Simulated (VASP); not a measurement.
# Find the fault: PbSe, energy and pressure at two fixed cells

PbSe, R3m (no. 160), 2 atoms in the cell. rev-vdW-DF2; PAW potentials Pb_d, Se (PBE set).

The run ends normally, but its results are wrong: pressure 1.44 in place of 1.09 GPa; energy difference -4.0 in place of -2.1 meV/atom.

The input:

INCAR:
```
SYSTEM = PbSe
PREC = Accurate
ENCUT = 520
EDIFF = 1E-7
ISMEAR = 0
SIGMA = 0.02
LREAL = .False.
LASPH = .True.
GGA_COMPAT = .False.
ALGO = Normal
NELM = 150
ISIF = 2
LWAVE = .False.
LCHARG = .False.
GGA = MK
ZAB_VDW = -1.8867
LUSE_VDW = .True.
AGGAC = 0.0
NBANDS = 17
KPAR = 4
```

KPOINTS:
```
Automatic mesh
0
Gamma
  5 5 5
  0 0 0
```

POSCAR.step1:
```
PbSe
1.0
    0.0000000000      3.0909554363      3.0909554363
    3.0909554363      0.0000000000      3.0909554363
    3.0909554363      3.0909554363      0.0000000000
Pb Se
1 1
Direct
    0.0000000000      0.0000000000      0.0000000000
    0.5000000000      0.5000000000      0.5000000000
```

POSCAR.step2:
```
PbSe
1.0
    0.0000000000      3.0606500000      3.0606500000
    3.0606500000      0.0000000000      3.0606500000
    3.0606500000      3.0606500000      0.0000000000
Pb Se
1 1
Direct
    0.0000000000      0.0000000000      0.0000000000
    0.5047159100      0.5047159100      0.5047159100
```

Commands (each step's output is kept before the next begins):
```
cat potpaw_PBE.64/Pb_d/POTCAR potpaw_PBE.64/Se/POTCAR > POTCAR
cp POSCAR.step1 POSCAR
mpirun -np 4 vasp_std > vasp.out
rm WAVECAR CHG
cp POSCAR.step2 POSCAR
mpirun -np 4 vasp_std > vasp.out
```

## Answer

Cause: exchange parameters left out.

Changes that mend it:
```
(all steps)
+ PARAM1 = 0.1234568
+ PARAM2 = 0.7114
```

The working inputs serve as the yardstick here. Their own meshes and cutoffs needn't be converged.

Timing: 3 timed runs behind this (inputs of 2 atoms) needed 70 s to 21 min of wall time each, on 4 MPI ranks of Intel Xeon 6975P-C (Granite Rapids). Among them: rev-vdW-DF2 relaxation, 21 min. The hosts were shared, so the times are rough.
